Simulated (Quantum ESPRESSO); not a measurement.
The system is MnPt.

```
Pt Mn
1.0
     2.83000    0.00000    0.00000
     0.00000    2.83000    0.00000
     0.00000    0.00000    3.66000
Pt Mn
1 1
Direct
  0.50000 0.50000 0.50000
  0.00000 0.00000 0.00000
```

| Quantity | Value |
| --- | --- |
| Program | Quantum ESPRESSO 7.5 |
| Task | Hubbard U by linear response |
| Functional | LDA |
| Potentials or basis | JTH 2.0 LDA |
| Cutoff | 490 eV |
| Density cutoff | 2939 eV |
| k mesh | 8 × 8 × 6 |
| Occupations | methfessel-paxton, width 0.272 eV |
| Spin | collinear spin, ferromagnetic start |
| Starting moments | [0.0, 4.0] μB |
| Hubbard terms | Mn d U = 8 eV, Pt d U = 2 eV |
| Start of the occupations | default |
| Hubbard projectors | ortho-atomic |
| Form of the LDA correlation | PW92 |
| Mixing beta | 0.3 |
| Most SCF iterations | 120 |
| SCF threshold | 4e-10 Ry |
| q mesh | 1 × 1 × 1 |

Q: What Hubbard parameters does linear response give?

A: U = 2.51 eV on Pt 5d; U = 2.07 eV on Mn 3d. The values belong to these projectors, potentials and this ground state, and don't carry over to other codes.

Hubbard U from linear response:
```csv
site,manifold,U (eV)
1,Pt-5d,2.51
2,Mn-3d,2.07
```
On the first site the bare response is -0.230 and the screened one -0.138 eV⁻¹.

Eigenvalues of the final occupation matrices:
```csv
site,spin,trace,eigenvalues
Pt 1 5d,1,4.00,0.78 0.79 0.79 0.81 0.83
Pt 1 5d,2,3.79,0.71 0.76 0.76 0.77 0.79
Mn 2 3d,1,4.84,0.96 0.97 0.97 0.97 0.97
Mn 2 3d,2,0.31,0.04 0.04 0.06 0.08 0.08
```

Caveat: the computed U isn't converged in cell size; the cutoff lies well under what these potentials need, so the values aren't converged; on PAW files with symmetry the computed U can be off by some tenths of an eV for atoms off the origin; the U is typed as a test and isn't derived for this compound.

Cost: the Quantum ESPRESSO run behind this (2 atoms in its input) took 5.4 min (wall time) on one thread of Intel Xeon Platinum 8375C (Ice Lake). The host was shared, so the time is rough.
